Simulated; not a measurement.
**Ge: forces, levels, charges and fields**

Aim: for Ge, a database structure at a slightly changed volume, find gap or metal, charges, bonding, and the stress on the cell. The atoms and the cell stay fixed.

Program: an electronic-structure code. Level of theory: DFT, r2SCAN, no spin polarisation, plane waves, PAW. These are calculated values, not measurements.

**Experimental background.**

The values are for bulk germanium in the cubic diamond structure (Fd-3m); all but the Raman line are taken from reference works and serve as general guides rather than fine tests. The room-temperature lattice constant is 0.5658 nm [5] and the density at 298 K is 5.3234 g/cm³ [6]; the two agree to within 0.1%. At room temperature the linear thermal expansion coefficient is 5.8 × 10⁻⁶ /K and the specific heat is 0.31 J/(g K) [7]. The room-temperature elastic constants are C11 = 1.289, C12 = 0.483 and C44 = 0.671, in units of 10¹² dyn/cm² [3]. Coherent inelastic neutron scattering at room temperature puts the zone-centre optical phonon at 9.02 ± 0.02 THz [1]. Micro-Raman scattering with 488 nm excitation gives 301 cm⁻¹ for the same mode in a bulk reference sample [8], which agrees within the neutron uncertainty. At X the neutron frequencies are 2.38 ± 0.02 THz (TA), 7.14 ± 0.02 THz (the degenerate LA/LO mode) and 8.17 ± 0.03 THz (TO) [1]. At L they are 1.87 ± 0.02 THz (TA), 6.63 ± 0.04 THz (LA), 7.27 ± 0.02 THz (the optical mode of L1 symmetry) and 8.55 ± 0.03 THz (TO) [1].

The fundamental gap is indirect, from Γ8 to L6, and magnetotransmission at 1.5 K gives 0.744 ± 0.001 eV [4]. The 1S indirect exciton, measured at 2.1 and 5.1 K, lies at 0.74046 ± 0.00003 eV [4], lower by the exciton binding energy of roughly 4 meV, so it is not itself the band gap. The direct gap at Γ, from magnetoabsorption, is 0.898 ± 0.001 eV at 1.5 K and 0.805 ± 0.001 eV at 293 K [4], a fall of 0.093 eV on warming. Electroreflectance at 10 K gives a valence-band spin-orbit splitting of 0.297 eV [4]. A static calculation without spin-orbit coupling misses the rise of the valence-band top by a third of this splitting, about 0.1 eV, as well as the zero-point lowering of the gaps, and both omissions make its gaps larger. The pressure coefficients are 5 × 10⁻⁶ eV cm²/kgf for the indirect gap and 12 × 10⁻⁶ eV cm²/kgf for the direct gap [9], or about 0.05 and 0.12 eV/GPa. The static dielectric constant at room temperature is 16.0 [7].

Cyclotron and magnetophonon resonance over 30–100 K give electron masses at the L minimum of 0.0807 ± 0.0008 m0 (transverse) and 1.57 ± 0.03 m0 (longitudinal) [2]. At 30 K the electron mass at Γ is 0.0380 ± 0.0005 m0 from piezomagnetoreflectance, and the split-off hole mass is 0.095 ± 0.007 m0 from piezomagnetoabsorption [2]. Cyclotron resonance at 4 K, with the field along [100], [110] and [111] in turn, gives heavy-hole masses of 0.284 ± 0.001, 0.352 ± 0.004 and 0.376 ± 0.001 m0, and light-hole masses of 0.0438 ± 0.0003, 0.0430 ± 0.0003 and 0.0426 ± 0.0002 m0 [2]. These hole masses describe orbits around the field direction, not the band curvature along it.

Sources

[1] a printed reference work, on heat capacities and phonon frequencies of group IV semiconductors
[2] a printed reference work, on effective masses and transport in group IV semiconductors
[3] a printed reference work, on silicon and semiconductor properties for mechanical sensors
[4] a printed reference work, on band gaps and excitons of Group IV semiconductors
[5] a printed reference work, on introduction to compound semiconductors and their properties
[6] a printed reference work, on unit conversions and silicon and germanium properties
[7] a printed reference work, on semiconductor property tables for germanium, silicon, gallium arsenide
[8] "Defect-free high Sn-content GeSn on insulator grown by rapid melting growth" (2016, doi:10.1038/srep38386)
[9] a printed reference work, on pressure dependence of semiconductor energy gaps

The values used for the comparison:

From “Temperature-dependent photoluminescence in Ge: experiment and theory”, 2020, arxiv:2003.00143, for a bulk crystal of Ge at 0 K: band gap 0.744 eV (indirect).

How close the calculation comes is told below.

## (1) The structure

The structure is cubic, space group Fd-3m (No. 227). The conventional cell has a = 5.604 Å, b = 5.604 Å, c = 5.604 Å, α = 90.00°, β = 90.00°, γ = 90.00°. Ge (site symmetry -43m) is surrounded by 4 Ge at 2.43 Å.

The coordinates stand in the input below.

Its first density is an earlier solution for the same cell, read from a checkpoint.

## (2) The run

input.yaml reads:

```yaml
crystal:
  lattice:
    - [0.0, 2.80205057, 2.80205057]
    - [2.80205057, 0.0, 2.80205057]
    - [2.80205057, 2.80205057, 0.0]
  atoms:
    - { symbol: Ge, position: [0.0, 0.0, 0.0] }
    - { symbol: Ge, position: [0.25, 0.25, 0.25] }
  symmetry: { tolerance: 0.0003 }
kpoints:
  mp_grid: { grid: [10, 10, 10], shift: [0, 0, 0] }
  band_path:
    path:
      - [0.0, 0.0, 0.0]
      - [0.5, 0.0, 0.5]
      - [0.625, 0.25, 0.625]
      - [0.375, 0.375, 0.75]
      - [0.0, 0.0, 0.0]
      - [0.5, 0.5, 0.5]
      - [0.5, 0.25, 0.75]
      - [0.5, 0.0, 0.5]
    npoints: 20
magnetization:
  spin_polarized: false
scf:
  occupations: { method: fermi_dirac }
  lower_state_search: "off"
  max_iter: 200
hamiltonian:
  pseudopotentials: { kind: paw }
  xc: r2scan
basis:
  ecutwfc: 500
  fft_grid_basis: typed
output:
  forces: true
  stress: true
  eigenvalues: true
  bader: true
  populations: true
  elf: true
  write_potential: true
  volumetric_format: npy
  dos:
    e_range: [-12, 8]
    de: 0.05
    projected: { site_lists: { Ge: [Ge] } }
  write_density: true
checkpoint:
  read: saved_state
```

On the command line:

```
dft run input.yaml --threads 1 --pin off --max-ram 2560MiB --backend cpu --events-out ev --progress --plain --runs-dir out
```

Standard output (excerpt; [...] marks lines left out):

```text
Warning: RAYON_NUM_THREADS=1 ignored (pool sized by the plan → 1); use --threads N
[...]
Pseudopotentials: kind: paw
Pseudopotential: Ge, paw, valence charge 14, recommended cutoff 500 eV (meta_gga), Ge.paw
Functional definition: r2SCAN
[...]
Crystal: 2 atoms, lattice volume = 44.001 Å³
Basis set: ecut = 500 eV, 1139 PW (Γ), exchange–correlation on 120×120×120 points (64 copies of the dense FFT grid, shifted against one another)
Bands: 18, of which v1, the nominal top of the filled ones, is band 14 counted from 1 (13 counted from 0)
Symmetry: 48 space group operations
Space group: Fd-3m (ITA 227), of the structure as read, at distance tolerance 1.1e-3 Å
k-points: 47 of 1000
[...]
SCF iter   1: F=-8605.796997 eV  HF=-8605.797118 eV  |F-HF|=1.22e-4  |Δ(HF+E_count)|=         —  Δρ=1.12e-3  dr2=5.02e-4  dr2_τ=1.87e-4  ethr=2.01e-6  ⟨swp⟩=2.0  Hψ=6034  notcnv=0
[...]
SCF iter   5: F=-8605.797075 eV  HF=-8605.797075 eV  |F-HF|=7.28e-11  |Δ(HF+E_count)|=   9.81e-8  Δρ=3.95e-6  dr2=3.64e-9  dr2_τ=9.15e-11  ethr=3.57e-10  ⟨swp⟩=8.3  Hψ=5895  notcnv=0
[...]
NSCF: frozen V_eff on 141 k-points
SCF converged after 5 iterations
Free energy (F): -8605.797075 eV
[...]
E sigma→0 (E₀):  -8605.796679 eV
Entropy (-TS):   -0.000791 eV (-0.396 meV/atom)
Fermi energy:    9.016947 eV
[...]
--- Forces (eV/Å), atoms counted from 1 ---
  atom   1  Ge     0.00000000     0.00000000    -0.00000000
  atom   2  Ge     0.00000000    -0.00000000     0.00000000
[...]
--- Stress (GPa, compression-positive) ---
        2.932695      -0.000000      -0.000000
       -0.000000       2.932695      -0.000000
        0.000000       0.000000       2.932695
  P = ⅓ Tr σ = 2.9327 GPa (29.327 kbar)
--- Band table (eV; the first three rows and the last of 47) ---
  k-point 0: bands = ["-16.6934", "-16.6934", "-16.6934", "-16.6515", "-16.6515", "-16.4147", "-16.4147", "-16.4147", "-16.3926", "-16.3926", "-4.7631", "8.7660", "8.7660", "8.7660", "9.4920", "11.5028", "11.5028", "11.5028"]
[...]
--- Löwdin populations: 2 sites ---
  site symbol       q [e]
     0     Ge     13.9783
     1     Ge     13.9783
  spilling = 0.001550 (of n_electrons = 28.000000)
--- Bader charges: 2 sites ---
  site symbol  charge [e]  shift [e]
     0     Ge      0.0000     0.0000
     1     Ge      0.0000     0.0000
  estimated error of the sums over rays = 7.9e-5 e
```

It took 23 s on 1 thread of Intel Xeon 6975P-C (Granite Rapids), shared host; peak memory 0.51 GiB.

## (3) Forces on the atoms, stress on the cell

All forces vanish by the symmetry of the sites.

Principal stresses (compression positive): 2.93, 2.93, 2.93 GPa; their mean, the pressure, is 2.93 GPa.

## (4) Bands along the path

From bands.tsv, levels at the corners of the path, in eV from the valence-band top on the mesh:

```csv
point,band 12,band 13,band 14,band 15,band 16,band 17
Γ,0.00,0.00,0.00,0.73,2.74,2.74
X,-9.33,-3.33,-3.33,0.95,0.95,10.38
U,-8.69,-4.65,-2.86,1.39,4.49,7.93
K,-8.69,-4.65,-2.86,1.39,4.49,7.93
Γ,0.00,0.00,0.00,0.73,2.74,2.74
L,-8.01,-1.53,-1.53,0.56,4.02,4.02
W,-9.21,-4.20,-4.20,4.82,4.82,5.09
X,-9.33,-3.33,-3.33,0.95,0.95,10.38
```

The same bands between the corners:

```
distance (1/Å)  band 14  band 15
          0.00     0.00     0.73
          0.34    -1.22     1.90
          0.67    -2.60     0.95
          1.01    -3.28     0.79
          1.20    -3.31     0.97
          1.32    -3.21     1.06
          1.44    -3.02     1.24
          1.59    -2.88     1.55
          1.79    -3.35     3.17
          2.00    -3.19     2.50
          2.20    -2.86     1.39
          2.56    -1.78     2.24
          2.92    -0.61     2.28
          3.27    -0.04     1.37
          3.59    -0.25     1.49
          3.88    -0.96     1.07
          4.17    -1.44     0.65
          4.44    -1.57     0.82
          4.68    -2.17     2.36
          4.92    -3.23     3.56
          5.16    -4.20     4.82
          5.33    -4.05     3.19
          5.49    -3.68     1.79
          5.66    -3.36     1.01
```

## (5) States by energy

States per cell by energy window, from dos.tsv and pdos.tsv (tetrahedra; eV from the Fermi level):

```csv
from,to,total,Ge s,Ge p
-4.5,-4.0,0.51,0.04,0.47
-4.0,-3.5,0.60,0.04,0.55
-3.5,-3.0,0.70,0.03,0.66
-3.0,-2.5,0.64,0.03,0.60
-2.5,-2.0,0.58,0.02,0.56
-2.0,-1.5,0.44,0.01,0.42
-1.5,-1.0,0.21,0.00,0.20
-1.0,-0.5,0.09,0.00,0.09
-0.5,0.0,0.01,0.00,0.01
0.0,0.5,0.00,0.00,0.00
0.5,1.0,0.10,0.04,0.06
1.0,1.5,0.38,0.13,0.22
1.5,2.0,0.82,0.26,0.51
```

On the mesh the valence top lies at -0.25 eV and the conduction bottom at 0.31 eV on this scale. The bands computed are complete only to about 2.5 eV above the Fermi level.

## (6) How the electrons are shared

Gathered by element (positive charge: electrons given up): Löwdin charges also hold the electrons that the projection spills.

```csv
element,atoms,Bader charge (e),Bader volume (Å³),Löwdin charge (e)
Ge,2,0.00,22.0,+0.02
```

## (7) Maps of the fields

Maps in the plane spanned by b and c at height 0.000 along a (axes of the input's cell), one cell: b runs left to right (12 points from zero), c bottom to top (12 points), 60° apart. Near the nuclei they are pseudo-fields.

Valence density. Ten steps from '0' (0.03 e/Å³) to '9' (57.10 e/Å³), finer at the low end (step k begins (100^(k/10) - 1)/99 of the way up):
```
773100000013
232100000001
111100000000
011100000000
001100000000
001110000000
001111000000
001111100000
111111111111
211111111123
731100001137
972100000127
```

ELF. Ten even steps from '0' (0.02) to '9' (0.77):
```
002454224542
323453101354
555553100135
799974100014
689986200002
566566521112
664444664334
786444687555
599544599544
359964699532
025986689520
903576567530
```

Atoms within 0.2 Å of the plane, in fractions of b and c: Ge at (0.00, 0.00).

Along short contacts, where the density is least:

```csv
contact,length (Å),minimum at (fraction),density (e/Å³),ELF
Ge1–Ge2,2.427,0.50,0.536,0.79
```

```
fraction  Ge1–Ge2
     0.2     5.07
     0.3     1.09
     0.4    0.601
     0.5    0.536
     0.6    0.601
     0.7     1.09
     0.8     5.08
```

(Smooth valence density in e/Å³ at fractions of each contact.)

## (8) Outcome

```
           quantity              value
      largest force         0.000 eV/Å
           pressure            2.9 GPa
gap (mesh and path)  0.56 eV, indirect
   least direct gap            0.73 eV
```

The levels show a gap of 0.56 eV, with the least direct gap at 0.73 eV; within 0.7 eV of the edges the states project mainly on Ge p (98 %) below and Ge p (54 %) and Ge s (39 %) above. A semilocal functional usually gives too small a gap. The pressure of 2.9 GPa says the cell is too small. At the density minimum between Ge and Ge (2.43 Å) the ELF is 0.79 and the density 0.54 e/Å³, a shared, covalent-like contact.

Measured gap of Ge: 0.744 eV (indirect; 0 K; “Temperature-dependent photoluminescence in Ge: experiment and theory”, 2020, arxiv:2003.00143). This calculation gives 0.56 eV (-24.2 %). 2 values of this kind are on record (0.666 to 0.744 eV); this one was drawn at random. The calculation is for zero temperature, without spin-orbit coupling, at a pressure of 2.9 GPa, and reads a Kohn-Sham gap on the points sampled.
